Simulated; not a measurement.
## InCl (Cmcm), axial (c/a) deformation path

All numbers below come from an electronic-structure code, DFT PBE+D3(BJ), scalar-relativistic, plane waves, PAW. The runs took a 420 eV cutoff, a Γ-centred 8×8×8 mesh and Gaussian smearing (0.05 eV). No spin polarisation. Energies are free energies at this smearing, counted from the undisturbed cell; pressure is positive in compression.

Reference structure (as given, not relaxed at this level; it stands at -0.1 GPa, and it needn't be the usual structure):

```
In Cl
1.0
     2.16344   -6.10764    0.00000
     2.16344    6.10764    0.00000
     0.00000    0.00000    4.43370
In Cl
2 2
Direct
  0.39030 0.60970 0.75000
  0.60970 0.39030 0.25000
  0.84043 0.15957 0.25000
  0.15957 0.84043 0.75000
```

At fixed volume and fractional coordinates, lengths along (0.000, 0.000, 1.000) are scaled against those across it; ρ is that ratio over its starting value.

| ρ | ΔE (meV/atom) | pressure (GPa) | gap on the mesh (eV) |
| --- | --- | --- | --- |
| 0.800 | ? | -0.4 | ? |
| 0.850 | 16.8 | -0.3 | 0.66 |
| 0.920 | 3.9 | -0.2 | 0.90 |
| 0.960 | 0.6 | -0.2 | 1.04 |
| 1.000 | 0.0 | -0.1 | 1.18 |
| 1.050 | 2.6 | -0.1 | 1.33 |
| 1.100 | 8.8 | 0.1 | 1.35 |
| 1.200 | 29.9 | 0.7 | 1.29 |
| 1.300 | 59.8 | ? | ? |

Q: Give the withheld values.

A: ΔE (meV/atom) at ρ = 0.800: 32.6; gap on the mesh (eV) at ρ = 0.800: 0.52; pressure (GPa) at ρ = 1.300: 2.0; gap on the mesh (eV) at ρ = 1.300: 1.20.

Cost: 9 of the runs behind this (PBE+D3(BJ) single point; inputs of 4 atoms) took 7.5 to 9.1 s of wall time each (median 8 s), on one thread (processor not recorded). Launch command: `dft run input.yaml --threads 1 --pin off --max-ram 1228MiB --backend cpu --events-out ev --progress --plain --runs-dir out`. The program was a development build.
